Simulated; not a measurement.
# GdCu (Pm-3m): equation of state

Aim: energy against volume of GdCu in PBE, for its equilibrium volume and stiffness.

All numbers are computed with an electronic-structure code; they aren't measurements. Logs are shortened: lines on timing, memory, paths and dates and some standing lists are left out, and cuts for length are marked.

## Step 1: Starting point

The structure is cubic, space group Pm-3m (No. 221). The conventional cell has a = 3.502 Å, b = 3.502 Å, c = 3.502 Å, α = 90.00°, β = 90.00°, γ = 90.00°. Around Gd (site symmetry m-3m) lie 8 Cu at 3.03 Å. Around Cu (site symmetry m-3m) lie 8 Gd at 3.03 Å.

## Step 2: Single point, PBE, collinear spin, ferromagnetic start, 20.19 Å³/atom (volume scaled by 0.94)

Contents of input.yaml:

```yaml
crystal:
  lattice:
    - [3.4305105527, 0.0, 0.0]
    - [0.0, 3.4305105527, 0.0]
    - [0.0, 0.0, 3.4305105527]
  atoms:
    - { symbol: Gd, position: [0.5, 0.5, 0.5], spin: 7.0 }
    - { symbol: Cu, position: [0.0, 0.0, 0.0], spin: 0.6 }
hamiltonian:
  xc: pbe
  pseudopotentials: { kind: paw }
magnetization:
  spin_polarized: true
kpoints:
  mp_grid: { grid: [8, 8, 8] }
scf:
  occupations: { method: fermi_dirac, width: 0.05 }
output:
  forces: true
  stress: true
  eigenvalues: true
```

Potentials or basis: built-in PAW.

Started as:

```bash
$ dft run input.yaml --threads 2 --pin off --max-ram 5120MiB --backend cpu --events-out ev --progress --plain --runs-dir out
```

The log of the run:

```text
Warning: RAYON_NUM_THREADS=2 ignored (pool sized by the plan → 2); use --threads N
Engine: dft, x86_64-unknown-linux-gnu
Pseudopotentials: kind: paw
Pseudopotential: Gd, paw, valence charge 18, recommended cutoff 420 eV (normal), Gd.paw
Pseudopotential: Cu, paw, valence charge 19, recommended cutoff 420 eV (normal), Cu.paw
Functional definition: PBE
  parameter kappa = 0.804
  parameter beta = 0.06672455060314922
  exchange = pbe_x(kappa = kappa, mu = beta*pi^2/3)
  correlation = pbe_c(beta = beta)
Crystal: 2 atoms, lattice volume = 40.372 Å³
Basis set: ecut = 420 eV, 751 PW (Γ), exchange–correlation on 48×48×48 points (8 copies of the dense FFT grid, shifted against one another)
Bands: 27, of which v1, the nominal top of the filled ones, is band 19 counted from 1 (18 counted from 0)
Symmetry: 48 space group operations
Space group: Pm-3m (ITA 221), of the structure as read, at distance tolerance 3.4e-5 Å
Magnetic group: BNS 221.92 (UNI 1594), of the structure as read, at distance tolerance 3.4e-5 Å
k-points: 35 of 512
Non-local potential: Gd, projectors of the file, l = 0: 3, l = 1: 2, l = 2: 2, l = 3: 3
Non-local potential: Cu, projectors of the file, l = 0: 3, l = 1: 2, l = 2: 3, l = 3: 1
PAW form: soft (Blöchl's): semilocal exchange-correlation on the pseudo side does not see the compensation charge
PAW one-centre angular grid: Gd, 590 points (default); XC on 64 Gauss nodes
PAW one-centre angular grid: Cu, 590 points (default); XC on 64 Gauss nodes
Initial density: superposition of atomic densities (chi_scale 0.1, normalization cell)
Starting moments: Σ|m| = 7.6 μB on 2 of 2 sites
Initial wavefunctions: pseudopotential atomic-orbital guess
Functional: x = pbe(κ = 0.804, μ = 0.2195149727645171), c = pbe(β = 0.06672455060314922)
SCF iter   1: F=—  HF=-15959.673923 eV  |F-HF|=—  |Δ(HF+E_count)|=         —  Δρ=1.46e-1 (↑1.46e-1 ↓1.46e-1)  dr2=2.51e1  dr2_m=9.21e-2  M=7.221 μB ∫|m|=7.239 μB  β_m=0.30  ethr=3.10e-3  ⟨swp⟩=4.9  Hψ=6606  notcnv=0
Mixer restart at iter 1: flushing history
preconditioner: auto → Kerker (q_TF=auto, 2.689 Å⁻¹)  [metal: Δε(μ)=0.018 eV  Ē_g=9.103 eV  σ=0.050 eV  W_gap=0.09  n_scr=18 (ndim 8)  ℏωp=30.4 eV  f_vac=0.000  D(μ)=2.11/eV (n_scr^D=18)]
spin=Collinear: Kerker preconditioning applied to the charge; magnetization (m = ρ↑ − ρ↓) channel mixes plain (no charge-response kernel on spin).
SCF iter   2: F=—  HF=-15958.661364 eV  |F-HF|=—  |Δ(HF+E_count)|=    1.01e0  Δρ=6.14e-2 (↑5.44e-2 ↓6.14e-2)  dr2=2.79e0  dr2_m=9.16e-2  M=7.148 μB ∫|m|=7.162 μB  β_m=0.26  ethr=3.10e-3  ⟨swp⟩=3.0  Hψ=5506  notcnv=0  defer=4
SCF iter   3: F=—  HF=-15957.743723 eV  |F-HF|=—  |Δ(HF+E_count)|=   9.18e-1  Δρ=2.49e-2 (↑1.11e-2 ↓2.49e-2)  dr2=2.69e-1  dr2_m=7.27e-2  M=7.111 μB ∫|m|=7.129 μB  β_m=0.47  ethr=3.10e-3  ⟨swp⟩=2.1  Hψ=4253  notcnv=0  defer=17
SCF iter   4: F=—  HF=-15957.794234 eV  |F-HF|=—  |Δ(HF+E_count)|=   5.05e-2  Δρ=1.93e-2 (↑1.33e-2 ↓1.93e-2)  dr2=2.83e-1  dr2_m=2.30e-2  M=7.095 μB ∫|m|=7.102 μB  β_m=0.72  ethr=7.27e-4  ⟨swp⟩=3.1  Hψ=4326  notcnv=0  defer=14
SCF iter   5: F=—  HF=-15957.803751 eV  |F-HF|=—  |Δ(HF+E_count)|=         —  Δρ=1.09e-2 (↑1.09e-2 ↓9.13e-3)  dr2=1.21e-1  dr2_m=7.22e-4  M=7.122 μB ∫|m|=7.139 μB  β_m=0.72  ethr=7.27e-4  ⟨swp⟩=2.6  Hψ=3548  notcnv=0  defer=14
Mixer restart at iter 5: flushing history
SCF iter   6: F=—  HF=-15957.829475 eV  |F-HF|=—  |Δ(HF+E_count)|=   2.57e-2  Δρ=9.71e-3 (↑9.60e-3 ↓9.71e-3)  dr2=7.40e-2  dr2_m=7.82e-5  M=7.135 μB ∫|m|=7.149 μB  β_m=0.48  ethr=3.26e-4  ⟨swp⟩=2.6  Hψ=4467  notcnv=0  defer=8
SCF iter   7: F=—  HF=-15957.795393 eV  |F-HF|=—  |Δ(HF+E_count)|=   3.41e-2  Δρ=2.45e-3 (↑2.45e-3 ↓2.19e-3)  dr2=8.40e-3  dr2_m=7.86e-5  M=7.136 μB ∫|m|=7.149 μB  β_m=0.57  ethr=2.00e-4  ⟨swp⟩=2.1  Hψ=3835  notcnv=0  defer=8
SCF iter   8: F=—  HF=-15957.794027 eV  |F-HF|=—  |Δ(HF+E_count)|=   1.37e-3  Δρ=7.30e-4 (↑7.01e-4 ↓7.30e-4)  dr2=2.53e-4  dr2_m=2.81e-5  M=7.142 μB ∫|m|=7.154 μB  β_m=0.59  ethr=2.27e-5  ⟨swp⟩=2.3  Hψ=3237  notcnv=0  defer=8
SCF iter   9: F=—  HF=-15957.794290 eV  |F-HF|=—  |Δ(HF+E_count)|=   2.63e-4  Δρ=7.13e-4 (↑6.31e-4 ↓7.13e-4)  dr2=3.15e-4  dr2_m=1.19e-5  M=7.143 μB ∫|m|=7.155 μB  β_m=0.79  ethr=6.85e-7  ⟨swp⟩=2.0  Hψ=3261  notcnv=0  defer=8
SCF iter  10: F=—  HF=-15957.794636 eV  |F-HF|=—  |Δ(HF+E_count)|=   3.46e-4  Δρ=1.59e-4 (↑1.09e-4 ↓1.59e-4)  dr2=6.44e-6  dr2_m=3.65e-6  M=7.142 μB ∫|m|=7.154 μB  β_m=0.90  ethr=6.85e-7  ⟨swp⟩=2.4  Hψ=3321  notcnv=0  defer=8
SCF iter  11: F=—  HF=-15957.794689 eV  |F-HF|=—  |Δ(HF+E_count)|=   5.31e-5  Δρ=7.97e-5 (↑1.80e-5 ↓7.97e-5)  dr2=2.23e-6  dr2_m=7.55e-7  M=7.142 μB ∫|m|=7.154 μB  β_m=0.95  ethr=1.74e-8  ⟨swp⟩=2.0  Hψ=2982  notcnv=0  defer=8
SCF iter  12: F=—  HF=-15957.794690 eV  |F-HF|=—  |Δ(HF+E_count)|=   1.40e-6  Δρ=1.16e-5 (↑1.03e-5 ↓1.16e-5)  dr2=1.15e-7  dr2_m=1.07e-8  M=7.141 μB ∫|m|=7.153 μB  β_m=0.97  ethr=6.04e-9  ⟨swp⟩=2.0  Hψ=2869  notcnv=0  defer=8
SCF iter  13: F=—  HF=-15957.794690 eV  |F-HF|=—  |Δ(HF+E_count)|=   3.62e-8  Δρ=2.94e-6 (↑1.74e-6 ↓2.94e-6)  dr2=3.90e-9  dr2_m=1.24e-9  M=7.141 μB ∫|m|=7.153 μB  β_m=0.99  ethr=3.11e-10  ⟨swp⟩=2.1  Hψ=3023  notcnv=0  defer=8
SCF iter  14: F=-15957.794690 eV  HF=-15957.794690 eV  |F-HF|=4.55e-10  |Δ(HF+E_count)|=   3.97e-9  Δρ=1.00e-6 (↑6.83e-7 ↓1.00e-6)  dr2=8.64e-10  dr2_m=4.36e-11  M=7.141 μB ∫|m|=7.153 μB  ethr=1.05e-11  ⟨swp⟩=2.6  Hψ=5910  notcnv=0
SCF 1 converged in 14 iterations: F = -15957.794690 eV  dr2 = 8.64e-10
the search or the solves at the SCF's close seem to have found levels that the self-consistency loop had missed (the run counts 1). By its estimate they hold under 1e-12 electrons; where the run keeps them, the occupations were computed again with them
SCF converged after 14 iterations
Magnetization: 7.1414 μB (22.0707 up, 14.9293 down)
Absolute magnetization: 7.1551 μB (∫|ρ↑−ρ↓|, with the PAW one-centre terms)
Spin contamination: 0.0145 ħ² per cell (⟨S²⟩ above its minimum at these occupations)
Per-site moments (μB) at R_I (Å): [(6.976906520746586, 1.2255000807178782), (0.013785357609276908, 1.2255000807178782)]
Free energy (F): -15957.794690 eV
Harris-Foulkes:  -15957.794690 eV  (|F-HF|=4.55e-10)
Internal energy: -15957.783271 eV  (E = F + TS)
E sigma→0 (E₀):  -15957.788981 eV
Entropy (-TS):   -0.011420 eV (-5.710 meV/atom)
Fermi energy:    15.214078 eV
--- Per-component energies (eV) ---
  E_band       = -371.221280
  E_kinetic    = 704.814568
  E_local      = -6518.642837  (includes V_loc(G=0)·N_el)
  E_nonlocal   = 676.309227
  E_hartree    = 2843.930799
  E_xc         = -323.667519
  E_vxc        = -369.601826  (∫ρ·V_xc dr)
  E_paw        = -8110.261476  (= ΣΔE_a)
  E_vpaw       = -551.959454  (= ΣTr[D̂ρ^β])
  E_aug_tail   = 0.000253  (compensation charges beyond the density's cutoff)
  E_ewald      = -5230.266286
  E_smearing   = -0.011420  (= −TS)
  E_closure    = -0.000000  (closes the sum)
  Σ components = -15957.794690   (vs F -15957.794690, Δ=0.00e0)
--- Forces (eV/Å), atoms counted from 1 ---
  atom   1  Gd     0.00000000     0.00000000    -0.00000000
  atom   2  Cu    -0.00000000     0.00000000     0.00000000
  max |Σ_I F_I| component: 5.04e-29 eV/Å
--- Stress (GPa, compression-positive) ---
        5.108954       0.000000       0.000000
       -0.000000       5.108954       0.000000
        0.000000       0.000000       5.108954
  P = ⅓ Tr σ = 5.1090 GPa (51.090 kbar)
--- Band table (eV; the first three rows and the last of 70) ---
  k-point 0 ↑: bands = ["-97.7219", "-55.0828", "-55.0828", "-55.0828", "-29.7960", "-6.9800", "-6.9800", "-6.9800", "8.4836", "10.7687", "10.7687", "10.7687", "10.7790", "10.7790", "10.7790", "10.8294", "11.3445", "11.3445", "12.2120", "12.2120", "12.2120", "15.3430", "15.3430", "20.2815", "20.2815", "20.2815", "21.7496"]
  k-point 1 ↑: bands = ["-97.7219", "-55.0830", "-55.0828", "-55.0828", "-29.7900", "-7.0792", "-6.9720", "-6.9720", "8.7720", "10.7294", "10.7559", "10.7670", "10.7670", "10.7855", "10.7855", "10.8156", "11.4478", "11.4515", "12.2162", "12.2162", "12.2392", "15.3151", "15.4085", "19.2088", "19.2088", "20.2789", "20.9629"]
  k-point 2 ↑: bands = ["-97.7219", "-55.0834", "-55.0828", "-55.0828", "-29.7756", "-7.3104", "-6.9524", "-6.9524", "9.5599", "10.6645", "10.7192", "10.7536", "10.7536", "10.7842", "10.8119", "10.8119", "11.6771", "11.6798", "12.2295", "12.2295", "12.3032", "15.1887", "15.2392", "17.9336", "17.9336", "20.2727", "20.2740"]
  k-point 34 ↓: bands = ["-97.7058", "-55.0689", "-55.0689", "-55.0689", "-26.5833", "-5.2386", "-5.2386", "-5.2386", "12.0944", "12.0944", "12.0944", "12.5470", "12.5470", "13.5213", "13.5213", "13.5213", "15.0774", "15.9270", "15.9270", "15.9270", "16.0579", "16.0579", "16.0579", "17.9489", "23.4006", "23.4006", "23.4006"]
```

Run time: 5.6 s. Hardware: 2 threads of Intel Xeon Platinum 8488C (Sapphire Rapids), shared host; peak memory 0.52 GiB.

What came out:

| Property | Result |
| --- | --- |
| Free energy | -15957.7947 eV |
| Pressure | 5.1 GPa |
| Band gap on the k mesh | none (metal or under the smearing width) |
| Net moment | 7.14 μB per cell |
| Absolute moment | 7.16 μB per cell |
| Site moments | Gd +6.98; Cu +0.01 μB |

Caveat: spin-orbit coupling is left out, which moves the levels of the heavy elements; without U or exact exchange the f levels are misplaced, which can close gaps and shift moments and volumes.

## Step 3: Single point, PBE, collinear spin, ferromagnetic start, 20.62 Å³/atom (volume scaled by 0.96)

Edit input.yaml of step 2 so:

```diff
@@ -2,5 +2,5 @@
   lattice:
-    - [3.4305105527, 0.0, 0.0]
-    - [0.0, 3.4305105527, 0.0]
-    - [0.0, 0.0, 3.4305105527]
+    - [3.4546698737, 0.0, 0.0]
+    - [0.0, 3.4546698737, 0.0]
+    - [0.0, 0.0, 3.4546698737]
   atoms:
```

Potentials or basis: built-in PAW.

Started as:

```bash
$ dft run input.yaml --threads 2 --pin off --max-ram 5120MiB --backend cpu --events-out ev --progress --plain --runs-dir out
```

Run time: 5.2 s. Hardware: 2 threads of Intel Xeon Platinum 8488C (Sapphire Rapids), shared host; peak memory 0.52 GiB.

Results (log left out):

* Free energy: -15957.8174 eV
* Pressure: 3.4 GPa
* Band gap on the k mesh: none (metal or under the smearing width)
* Net moment: 7.14 μB per cell
* Absolute moment: 7.16 μB per cell
* Site moments: Gd +6.98; Cu +0.01 μB

Caveat: spin-orbit coupling is left out, which moves the levels of the heavy elements; without U or exact exchange the f levels are misplaced, which can close gaps and shift moments and volumes.

## Step 4: Single point, PBE, collinear spin, ferromagnetic start, 21.04 Å³/atom (volume scaled by 0.98)

Edit input.yaml of step 3 so:

```diff
@@ -2,5 +2,5 @@
   lattice:
-    - [3.4546698737, 0.0, 0.0]
-    - [0.0, 3.4546698737, 0.0]
-    - [0.0, 0.0, 3.4546698737]
+    - [3.4784959361, 0.0, 0.0]
+    - [0.0, 3.4784959361, 0.0]
+    - [0.0, 0.0, 3.4784959361]
   atoms:
@@ -21 +21,5 @@
   eigenvalues: true
+  write_density: true
+  write_potential: true
+  elf: true
+  volumetric_format: npy
```

Started as:

```bash
$ dft run input.yaml --threads 2 --pin off --max-ram 5120MiB --backend cpu --events-out ev --progress --plain --runs-dir out
```

Wall time 5.1 s (2 threads of Intel Xeon Platinum 8488C (Sapphire Rapids), shared host); peak memory 0.51 GiB.

Results (log left out):

| Quantity | Value |
| --- | --- |
| Free energy | -15957.8314 eV |
| Pressure | 1.9 GPa |
| Band gap on the k mesh | none (metal or under the smearing width) |
| Net moment | 7.14 μB per cell |
| Absolute moment | 7.16 μB per cell |
| Site moments | Gd +6.98; Cu +0.01 μB |

Caveat: spin-orbit coupling is left out, which moves the levels of the heavy elements; without U or exact exchange the f levels are misplaced, which can close gaps and shift moments and volumes.

## Step 5: Single point, PBE, collinear spin, ferromagnetic start, 21.47 Å³/atom

Edit input.yaml of step 4 so:

```diff
@@ -2,5 +2,5 @@
   lattice:
-    - [3.4784959361, 0.0, 0.0]
-    - [0.0, 3.4784959361, 0.0]
-    - [0.0, 0.0, 3.4784959361]
+    - [3.502, 0.0, 0.0]
+    - [0.0, 3.502, 0.0]
+    - [0.0, 0.0, 3.502]
   atoms:
@@ -21,5 +21 @@
   eigenvalues: true
-  write_density: true
-  write_potential: true
-  elf: true
-  volumetric_format: npy
```

Started as:

```bash
$ dft run input.yaml --threads 2 --pin off --max-ram 5120MiB --backend cpu --events-out ev --progress --plain --runs-dir out
```

Run time: 6.2 s. Hardware: 2 threads of Intel Xeon Platinum 8488C (Sapphire Rapids), shared host; peak memory 0.51 GiB.

It converged, with:

| Item | Value |
| --- | --- |
| Free energy | -15957.8376 eV |
| Pressure | 0.5 GPa |
| Band gap on the k mesh | none (metal or under the smearing width) |
| Net moment | 7.14 μB per cell |
| Absolute moment | 7.16 μB per cell |
| Site moments | Gd +6.98; Cu +0.01 μB |

Caveat: spin-orbit coupling is left out, which moves the levels of the heavy elements; without U or exact exchange the f levels are misplaced, which can close gaps and shift moments and volumes.

## Step 6: Single point, PBE, collinear spin, ferromagnetic start, 21.90 Å³/atom (volume scaled by 1.02)

Edit input.yaml of step 5 so:

```diff
@@ -2,5 +2,5 @@
   lattice:
-    - [3.502, 0.0, 0.0]
-    - [0.0, 3.502, 0.0]
-    - [0.0, 0.0, 3.502]
+    - [3.5251927289, 0.0, 0.0]
+    - [0.0, 3.5251927289, 0.0]
+    - [0.0, 0.0, 3.5251927289]
   atoms:
@@ -21 +21,5 @@
   eigenvalues: true
+  write_density: true
+  write_potential: true
+  elf: true
+  volumetric_format: npy
```

Potentials or basis: built-in PAW.

Started as:

```bash
$ dft run input.yaml --threads 2 --pin off --max-ram 5120MiB --backend cpu --events-out ev --progress --plain --runs-dir out
```

Run time: 5.7 s. Hardware: 2 threads of Intel Xeon Platinum 8488C (Sapphire Rapids), shared host; peak memory 0.52 GiB.

Results (log left out):

```
Free energy            : -15957.8367 eV
Pressure               : -0.8 GPa
Band gap on the k mesh : none (metal or under the smearing width)
Net moment             : 7.14 μB per cell
Absolute moment        : 7.16 μB per cell
Site moments           : Gd +6.99; Cu +0.01 μB
```

Caveat: spin-orbit coupling is left out, which moves the levels of the heavy elements; without U or exact exchange the f levels are misplaced, which can close gaps and shift moments and volumes.

## Step 7: Single point, PBE, collinear spin, ferromagnetic start, 22.33 Å³/atom (volume scaled by 1.04)

Edit input.yaml of step 6 so:

```diff
@@ -2,5 +2,5 @@
   lattice:
-    - [3.5251927289, 0.0, 0.0]
-    - [0.0, 3.5251927289, 0.0]
-    - [0.0, 0.0, 3.5251927289]
+    - [3.5480842322, 0.0, 0.0]
+    - [0.0, 3.5480842322, 0.0]
+    - [0.0, 0.0, 3.5480842322]
   atoms:
```

Started as:

```bash
$ dft run input.yaml --threads 2 --pin off --max-ram 5120MiB --backend cpu --events-out ev --progress --plain --runs-dir out
```

It took 7.6 s on 2 threads of Intel Xeon Platinum 8488C (Sapphire Rapids), shared host; peak memory 0.52 GiB.

Results (log left out):

* Free energy: -15957.8295 eV
* Pressure: -1.9 GPa
* Band gap on the k mesh: none (metal or under the smearing width)
* Net moment: 7.14 μB per cell
* Absolute moment: 7.16 μB per cell
* Site moments: Gd +6.99; Cu +0.01 μB

Caveat: spin-orbit coupling is left out, which moves the levels of the heavy elements; without U or exact exchange the f levels are misplaced, which can close gaps and shift moments and volumes.

## Step 8: Single point, PBE, collinear spin, ferromagnetic start, 22.76 Å³/atom (volume scaled by 1.06)

Edit input.yaml of step 7 so:

```diff
@@ -2,5 +2,5 @@
   lattice:
-    - [3.5480842322, 0.0, 0.0]
-    - [0.0, 3.5480842322, 0.0]
-    - [0.0, 0.0, 3.5480842322]
+    - [3.5706841041, 0.0, 0.0]
+    - [0.0, 3.5706841041, 0.0]
+    - [0.0, 0.0, 3.5706841041]
   atoms:
@@ -21,5 +21 @@
   eigenvalues: true
-  write_density: true
-  write_potential: true
-  elf: true
-  volumetric_format: npy
```

Started as:

```bash
$ dft run input.yaml --threads 2 --pin off --max-ram 5120MiB --backend cpu --events-out ev --progress --plain --runs-dir out
```

Run time: 7.5 s. Hardware: 2 threads of Intel Xeon Platinum 8488C (Sapphire Rapids), shared host; peak memory 0.52 GiB.

It converged, with:

| Item | Value |
| --- | --- |
| Free energy | -15957.8165 eV |
| Pressure | -2.9 GPa |
| Band gap on the k mesh | none (metal or under the smearing width) |
| Net moment | 7.14 μB per cell |
| Absolute moment | 7.16 μB per cell |
| Site moments | Gd +6.99; Cu +0.01 μB |

Caveat: spin-orbit coupling is left out, which moves the levels of the heavy elements; without U or exact exchange the f levels are misplaced, which can close gaps and shift moments and volumes.

## Step 9: Equation of state, PBE, collinear spin, ferromagnetic start

Potentials or basis: built-in PAW.

No new run: the results of the series are fitted here.

Results:

```
Equilibrium volume                      : 21.63 Å³/atom
Bulk modulus                            : 64 GPa
Pressure derivative of the bulk modulus : 4.2
```

Energy against volume, from the lowest point:
| volume (Å³/atom) | energy (meV/atom) |
| --- | --- |
| 20.186 | 21.46 |
| 20.615 | 10.10 |
| 21.045 | 3.09 |
| 21.474 | 0.00 |
| 21.904 | 0.45 |
| 22.333 | 4.08 |
| 22.763 | 10.58 |

Caveat: spin-orbit coupling is left out, which moves the levels of the heavy elements; without U or exact exchange the f levels are misplaced, which can close gaps and shift moments and volumes.
